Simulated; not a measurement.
## Settings compared: SrAl2H2

Run with:

```bash
dft run input.yaml --threads 1 --pin off --max-ram 2560MiB --backend cpu --events-out ev --progress --plain --runs-dir out
```

input.yaml:

```yaml
crystal:
  lattice:
    - [2.288974, 3.964615, 0.0]
    - [-2.288974, 3.964615, 0.0]
    - [0.0, 0.0, 4.77633]
  atoms:
    - { symbol: H, position: [0.3333, 0.3334, 0.0976] }
    - { symbol: H, position: [0.6667, 0.6666, 0.9024] }
    - { symbol: Al, position: [0.3333, 0.3334, 0.4589] }
    - { symbol: Al, position: [0.6667, 0.6666, 0.5411] }
    - { symbol: Sr, position: [0.0, 0.0, 0.0] }
  symmetry: { tolerance: 0.0003 }
kpoints:
  mp_grid: { grid: [5, 5, 4], shift: [0, 0, 0] }
magnetization:
  spin_polarized: false
scf:
  occupations: { method: fermi_dirac, width: 0.0402 }
hamiltonian:
  pseudopotentials: { kind: paw }
  xc: pbe
basis:
  ecutwfc: 420
output:
  forces: true
  stress: true
  eigenvalues: true
relax:
  max_steps: 40
  cell: {}
```

Origin of the cell: a database entry, scaled a little.

Output of this run (shortened):

```
Warning: the atoms were moved onto the symmetric positions of the space group found under crystal.symmetry.tolerance 3.0e-4 (fractional; no operation is sought that the atoms, as they stand i […]
Pseudopotentials: kind: paw
Pseudopotential: H, paw, valence charge 1, recommended cutoff 420 eV (normal), H.paw
Pseudopotential: Al, paw, valence charge 3, recommended cutoff 420 eV (normal), Al.paw
Pseudopotential: Sr, paw, valence charge 10, recommended cutoff 420 eV (normal), Sr.paw
Functional definition: PBE
  exchange = pbe_x(kappa = kappa, mu = beta*pi^2/3)
  correlation = pbe_c(beta = beta)
Crystal: 5 atoms, lattice volume = 86.689 Å³
Basis set: ecut = 420 eV, 1713 PW (Γ), exchange–correlation on 64×64×64 points (8 copies of the dense FFT grid, shifted against one another)
Bands: 14, of which v1, the nominal top of the filled ones, is band 9 counted from 1 (8 counted from 0)
Symmetry: 12 space group operations
[… 8 lines left out …]
Initial density: superposition of atomic densities (neutral atoms: chi_scale 0, normalization atom), corrected by the library's trained network
Functional: x = pbe(κ = 0.804, μ = 0.219515), c = pbe(β = 0.066725)
SCF iter   1: F=—  HF=-4652.438765 eV  Δρ=1.21e-3  dr2=2.52e-3
SCF iter   2: F=—  HF=-4652.439428 eV  Δρ=7.33e-4  dr2=7.87e-4
SCF iter   3: F=—  HF=-4652.439457 eV  Δρ=1.77e-4  dr2=6.86e-5
SCF iter   4: F=—  HF=-4652.439482 eV  Δρ=7.14e-5  dr2=6.25e-6
SCF iter   5: F=-4652.439481 eV  HF=-4652.439481 eV  Δρ=7.28e-6  dr2=4.21e-8
SCF iter   6: F=-4652.439481 eV  HF=-4652.439481 eV  Δρ=1.83e-6  dr2=2.42e-9
relax step   1: F+E_penalty+E_count = -4652.439481 eV  Δ(F+E_penalty+E_count) = +0.000e0 eV  max|allowed force component| = 4.563e-2 eV/Å  Δτ_max = 0.0000 Å  P = -1.469 GPa  Ω = 86.689 Å³  (6 […]
relax step   2: F+E_penalty+E_count = -4652.451203 eV  Δ(F+E_penalty+E_count) = -1.172e-2 eV  max|allowed force component| = 5.639e-2 eV/Å  Δτ_max = 0.0239 Å  P = +0.777 GPa  Ω = 82.278 Å³  e […]
relax step   3: F+E_penalty+E_count = -4652.454516 eV  Δ(F+E_penalty+E_count) = -3.313e-3 eV  max|allowed force component| = 1.427e-2 eV/Å  Δτ_max = 0.0151 Å  P = -0.020 GPa  Ω = 83.671 Å³  e […]
relax step   4: F+E_penalty+E_count = -4652.454539 eV  Δ(F+E_penalty+E_count) = -2.335e-5 eV  max|allowed force component| = 7.942e-3 eV/Å  Δτ_max = 0.0044 Å  P = -0.023 GPa  Ω = 83.717 Å³  e […]
relax step   5: F+E_penalty+E_count = -4652.453360 eV  Δ(F+E_penalty+E_count) = +1.179e-3 eV  max|allowed force component| = 7.926e-3 eV/Å  Δτ_max = 0.0000 Å  P = -0.039 GPa  Ω = 83.717 Å³  stress off target by 4.32e-2 GPa […]
SCF 5 converged in 5 iterations: F = -4652.453360 eV  dr2 = 1.67e-11
basis re-selected at this cell: Δ(F+E_penalty+E_count) = +1.179e-3 eV, ΔP = -0.016 GPa vs the last step (what re-selecting the basis moved, of the pressure what is left beyond the Pulay corre […]
SCF converged after 5 iterations
Free energy (F): -4652.453360 eV
Harris-Foulkes:  -4652.453360 eV  (|F-HF|=1.82e-12)
Internal energy: -4652.449996 eV  (E = F + TS)
E sigma→0 (E₀):  -4652.451678 eV
Entropy (-TS):   -0.003364 eV (-0.673 meV/atom)
Fermi energy:    6.345360 eV
--- Per-component energies (eV) ---
  E_band       = -102.291922
  E_kinetic    = 315.740976
  E_local      = -729.813374  (includes V_loc(G=0)·N_el)
  E_nonlocal   = 225.693428
  E_hartree    = 188.722142
  E_xc         = -269.740032
  E_vxc        = -241.851812  (∫ρ·V_xc dr)
  E_paw        = -3630.740442  (= ΣΔE_a)
  E_vpaw       = -49.503090  (= ΣTr[D̂ρ^β])
  E_aug_tail   = -0.002348  (compensation charges beyond the density's cutoff)
  E_ewald      = -752.310347
  E_smearing   = -0.003364  (= −TS)
  Σ components = -4652.453360   (vs F -4652.453360, Δ=0.00e0)
--- Forces (eV/Å), atoms counted from 1 ---
  atom   1  H     -0.000000    -0.000000     0.000990
  atom   2  H      0.000000     0.000000    -0.000990
  atom   3  Al     0.000000    -0.000000    -0.007926
  atom   4  Al    -0.000000     0.000000     0.007926
  atom   5  Sr    -0.000000     0.000000     0.000000
  max |Σ_I F_I| component: 8.89e-18 eV/Å
--- Stress (GPa, compression-positive) ---
       -0.036248      -0.000000      -0.000000
       -0.000000      -0.036248       0.000000
       -0.000000       0.000000      -0.043162
  P = ⅓ Tr σ = -0.0386 GPa (-0.386 kbar)
--- Relaxed structure (4 steps of the walk, 4 accepted, 1 SCFs on fresh bases) ---
  F+E_penalty+E_count = -4652.453360 eV   max|allowed force component| = 7.926e-3 eV/Å   (the final SCF, on the basis selected at the relaxed cell)
  cell:  # Å, volume = 83.7175 Å³
    - [2.269423, 3.930756, -7.662e-18]
    - [-2.269423, 3.930756, 7.662e-18]
    - [-1.599e-17, 0.0, 4.692394]
  atoms:
    - { symbol: H, position: [0.333333, 0.333333, 0.094946] }
    - { symbol: H, position: [0.666667, 0.666667, 0.905054] }
    - { symbol: Al, position: [0.333333, 0.333333, 0.461405] }
    - { symbol: Al, position: [0.666667, 0.666667, 0.538595] }
    - { symbol: Sr, position: [0.0, 0.0, 0.0] }
```

The same input was run again with these changes:

1. `kpoints.mp_grid.grid` [5, 5, 4] → [2, 2, 1]; `kpoints.mp_grid.shift` [0, 0, 0] → [0.5, 0.5, 0.5]
2. `basis.ecutrho_ratio` default → 8; `kpoints.mp_grid.grid` [5, 5, 4] → [6, 6, 5]
3. `scf.occupations.method` fermi_dirac → cold; `scf.occupations.width` 0.0402 → 0.2
4. `basis.xc_grid` default → 1; `scf.eigensolver.kind` default → davidson

| run | end | SCF iterations | volume (Å³/atom) | max force component (eV/Å) | moment (μB) | ΔE(σ→0) (meV/atom) |
| --- | --- | --- | --- | --- | --- | --- |
| base | converged | 24 | 16.74 | 0.008 | – | 0 |
| 1 | converged | 66 | 14.56 | 0.001 | – | -528.51 |
| 2 | converged | 25 | 16.76 | 0.008 | – | -3.94 |
| 3 | converged | 23 | 16.74 | 0.008 | – | -0.09 |
| 4 | converged | 24 | 16.75 | 0.008 | – | 0.01 |

Energies are compared only where functional, datasets, charge and starting cell are the same.

Run 1 relaxed to another structure than the base run, so its differences aren't those of the setting alone.

Not properties of the system: run 1 (too coarse or loose: `kpoints.mp_grid.grid` = [2, 2, 1]).

Caveats of the base run: the k mesh is coarse if the cell is a metal; the relaxation held the start's symmetry, so the end may be a saddle point.

Run 1: the k mesh keeps only part of the crystal's symmetry.
Run 3: wide smearing.

Time of the base run: 12 s on 1 thread of Intel(R) Xeon(R) Platinum 8259CL CPU @ 2.50GHz (Skylake/Cascade Lake), on a shared host, peak memory 0.47 GiB, from the program's own first density.
